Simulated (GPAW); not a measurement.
HoAu in GPAW: convergence with k mesh

Crystal: HoAu.

```
Au Ho
1.0
     3.54100    0.00000    0.00000
     0.00000    3.54100    0.00000
     0.00000    0.00000    3.54100
Au Ho
1 1
Direct
  0.00000 0.00000 0.00000
  0.50000 0.50000 0.50000
```

```yaml
Program: GPAW 26.7.0
Task: convergence study
Functional: PBE
Potentials_or_basis: GPAW PAW data sets (gpaw-data 1.2.1)
Cutoff: 800 eV
Basis: pw
k_mesh: 2 × 2 × 2
Occupations: fermi-dirac, width 0.05 eV
Spin: collinear spin, ferromagnetic start
Starting_moments: "[0.0, 4.0] μB"
```

These are the settings of the first run; the series varies k mesh, with any setting tied to it.

Hardware: 1 thread of Arm Neoverse V1 (shared host).

| k mesh | energy less the tightest run, at zero smearing (meV/atom) | pressure (GPa) | largest site moment (μB) | SCF cycles | CPU time (s) | peak memory (GiB) |
| --- | --- | --- | --- | --- | --- | --- |
| 2 × 2 × 2 | -118.45 | 4.31 | 3.43 | 21 | 33 | 0.19 |
| 3 × 3 × 3 | 213.81 | 6.76 | 3.59 | 26 | 39 | 0.19 |
| 4 × 4 × 4 | -68.09 | 5.21 | 3.40 | 17 | 50 | 0.21 |
| 5 × 5 × 5 | -1.14 | 5.70 | 3.49 | 17 | 51 | 0.21 |
| 6 × 6 × 6 | 13.52 | 6.00 | 3.50 | 18 | 98 | 0.23 |
| 7 × 7 × 7 | -6.90 | 5.49 | 3.45 | 16 | 84 | 0.23 |
| 8 × 8 × 8 | -2.42 | 5.74 | 3.51 | 17 | 150 | 0.28 |
| 10 × 10 × 10 | 0.00 | 5.64 | 3.48 | 17 | 240 | 0.35 |

Against the tightest run, the pressure stays within 0.1 GPa from 8 × 8 × 8 on. Not settled before the last step: the energy (to 1 meV/atom), the largest site moment (to 0.02 μB). Meshes of other sizes hit other points, so gaps and Fermi surfaces needn't settle smoothly. The tightest run that finished is the yardstick and may itself not be fully converged.

Caveat, for the tightest run too: with these Cu and Au data sets, volumes or pressures lay over 1.5 % or 2 GPa off other programs in two to four cells of ten; one-centre terms of the f shell are cut off; the magnetic or orbital state may not be the lowest; without U or exact exchange the f levels are misplaced, which can close gaps and shift moments and volumes. Spin-orbit coupling is left out, which matters for the levels of Au, Ho.
